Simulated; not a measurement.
The system is TiAu.

```
Au Ti
1.0
     2.98648    0.00000    0.00000
    -1.49324    2.58636    0.00000
     0.00000    0.00000    4.55402
Au Ti
1 1
Direct
  0.33333 0.66667 0.50000
  0.00000 0.00000 0.00000
```

Measurements of this composition are mostly on another form, of space group No. 51.

* Program: an electronic-structure code
* Task: relaxation of cell and atoms
* Functional: PBEsol0
* Potentials or basis: built-in PAW
* Cutoff: 420 eV (not typed: the program's choice for these potentials)
* k mesh: 5 × 5 × 3
* Occupations: fermi-dirac, width 0.05 eV
* Spin: no spin polarisation

At the start: volume 17.59 Å³/atom.

Task: How do energy, volume and symmetry change on relaxing?

Result: It ends after 7 steps and the volume is 16.37 Å³/atom (-6.9 %); space group P-6m2 (No. 187, to 0.05 Å).

The path:
| step | energy change (eV) | largest force (eV/Å) | volume (Å³) |
| --- | --- | --- | --- |
| 1 | 0.0000 | 0.0000 | 35.18 |
| 2 | -0.0063 | 0.0000 | 30.99 |
| 3 | -0.0683 | 0.0000 | 32.99 |
| 4 | -0.0764 | 0.0000 | 32.76 |
| 5 | -0.0771 | 0.0000 | 32.72 |
| 6 | -0.0771 | 0.0000 | 32.74 |
| 7 | -0.0758 | 0.0000 | 32.74 |

Final structure:
```yaml
crystal:
  lattice:
    - [2.86060, 0.00000, 0.00000]
    - [-1.43030, 2.47735, 0.00000]
    - [0.00000, 0.00000, 4.61948]
  atoms:
    - { symbol: Au, position: [0.33333, 0.66667, 0.50000] }
    - { symbol: Ti, position: [0.00000, 0.00000, 0.00000] }
```

Caveat: the k mesh is coarse (spacing up to 0.49 Å⁻¹), so the values aren't converged, least of all with exact exchange; the plane-wave basis is chosen anew once the cell has moved, so the energies of steps on either side of that aren't comparable; the PAW data sets come from PBE, with cores solved anew for the run's functional, which leaves a small shift of forces and pressure.

Time and hardware: the PBEsol0 cell relaxation behind this (2 atoms in its input) needed 40 s on one NVIDIA H100 GPU, with 2 threads of AMD EPYC 7R13 (Zen 3). The host was shared, and the program was a development build.
